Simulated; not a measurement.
Runs of the program on CuPt. It takes space group R-3m (No. 166, trigonal). Conventional cell: a = 2.725 Å, b = 2.725 Å, c = 12.733 Å, α = 90.00°, β = 90.00°, γ = 120.00°. Pt (site symmetry -3m) is surrounded by 6 Cu at 2.64 Å and 6 Pt at 2.72 Å. Cu (site symmetry -3m) is surrounded by 6 Pt at 2.64 Å and 6 Cu at 2.72 Å. The cell comes from a database or a generator and needn't be the stable form of this composition.

```tsv
task	level	spin	cell	k mesh	cutoff (eV)	points for each segment of the path	gap on the mesh (eV)	pressure (GPa)	relaxed volume (Å³/atom)
relaxation of cell and atoms	PBE0	off	relaxed	6 × 6 × 6	420	-	none	0.0	(b)
single point	r2SCANh	off	as given	6 × 6 × 6	500	-	none	(c)	-
single point	PBE0	SOC, no magnetisation	as given	5 × 5 × 5	420	-	none	(a)	-
single point	PBE0	off	as given	6 × 6 × 6	420	-	none	1.3	-
relaxation of cell and atoms	HSE06	off	relaxed	6 × 6 × 6	420	-	none	0.0	13.72
relaxation of cell and atoms	HSEsol	off	relaxed	6 × 6 × 6	420	-	none	0.0	13.31
band structure	HSE03	off	as given	6 × 6 × 6	420	4	none	1.3	-
single point	r2SCAN0	off	as given	6 × 6 × 6	500	-	none	-2.1	-
band structure	HSEsol	off	as given	6 × 6 × 6	420	4	none	-5.2	-
single point	PBEsol0	off	as given	6 × 6 × 6	420	-	none	-5.3	-
band structure	HSE06	off	as given	6 × 6 × 6	420	4	none	1.0	-
relaxation of cell and atoms	PBEsol0	off	relaxed	6 × 6 × 6	420	-	none	0.0	13.31
```

Alike in all rows: potentials or basis built-in PAW; smearing fermi-dirac 0.05 eV; the mesh is coarse, so values aren't converged.

Problem. Estimate the missing entries.

Solution. (a) 2.0; (b) 13.74; (c) -1.6.

Caveats: all runs use coarse meshes; the PAW data sets come from PBE, with cores solved anew for the run's functional, which leaves a small shift of forces and pressure; the thresholds are loose for stress (some runs); the plane-wave basis is chosen anew once the cell has moved, so the energies of steps on either side of that aren't comparable (some runs); spin-orbit coupling is left out, which moves the levels of the heavy elements (some runs).

A k mesh can miss the band edges, and rows without SOC leave out spin-orbit coupling on Pt.

A gap of «none» marks a metal or a gap under the smearing width.

Cost: 12 timed runs behind this (inputs of 2 atoms) needed 34 s to 7.2 min of wall time each (median 82 s), on 2 threads of various AMD EPYC, Arm Neoverse and Intel Xeon processors, plus one NVIDIA H100 GPU for 9 of the runs. For example: r2SCANh single point, 34 s on 2 threads; r2SCAN0 single point, 39 s on 2 threads; HSE06 band structure, 66 s on one NVIDIA H100 GPU, with 2 threads; HSEsol cell relaxation, 92 s on one NVIDIA H100 GPU, with 2 threads; PBE0 single point with spin-orbit coupling, 3.1 min on one NVIDIA H100 GPU, with 2 threads; HSE03 band structure, 7.2 min on 2 threads. This isn't a like-for-like benchmark. The hosts were shared, and the program was a development build.
